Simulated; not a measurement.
Computed with DFT PBE, scalar-relativistic, plane waves, PAW. All cells share a 420 eV cutoff and Γ-centred k meshes spaced at most about 0.3 Å⁻¹ (about 0.25 or finer for metals, 2π included). No spin polarisation in the final relaxations.

These are static total energies at zero pressure.

Two forms of B2Ru were relaxed alike.

1.

Space group P4/mmm (No. 123). a = 2.814 Å, b = 2.814 Å, c = 3.460 Å, α = 90.00°, β = 90.00°, γ = 90.00°
```tsv
atom	site	symmetry	x	y	z
B	2f	mmm.	0.5000	0.0000	0.0000
Ru	1b	4/mmm	0.0000	0.0000	0.5000
```

2.

Space group Pmmn:1 (No. 59). a = 2.875 Å, b = 4.654 Å, c = 4.052 Å, α = 90.00°, β = 90.00°, γ = 90.00°
```tsv
atom	site	symmetry	x	y	z
B	4e	m..	0.0000	0.8043	0.3637
Ru	2a	mm2	0.0000	0.0000	0.8481
```

Question: Which would you expect to be lower, and how large is the difference?

Answer: Cell 2 is lower, by 0.54 eV/atom. Cell 1 has space group P4/mmm (No. 123), 9.1 Å³/atom and no gap on its mesh; cell 2 has space group Pmmn (No. 59), 9.0 Å³/atom and no gap. Cell 1 and cell 2 both hold B–B nets. In cell 1, B is surrounded by 4 B at 1.99 Å and 4 Ru at 2.23 Å; around Ru lie 8 B at 2.23 Å. In cell 2, around B lie 3 B at 1.82–1.88 Å and 4 Ru at 2.16–2.28 Å; Ru is surrounded by 8 B at 2.16–2.28 Å. Origin: cell 1 was invented; cell 2 is a cell as deposited in COD, relaxed.

Cells relaxed within their symmetry can be saddle points.

Cost: of two of the runs behind this (PBE cell relaxation; inputs of 3 to 6 atoms), the shorter took 80 s of wall time and the longer 2.7 min, on one thread of Intel Xeon at 2.5 GHz (Skylake/Cascade Lake). Launch command: `dft run input.yaml --threads 1 --pin off --max-ram 2560MiB --backend cpu --events-out ev --progress --plain --runs-dir out`. The hosts were shared, and the program was a development build.
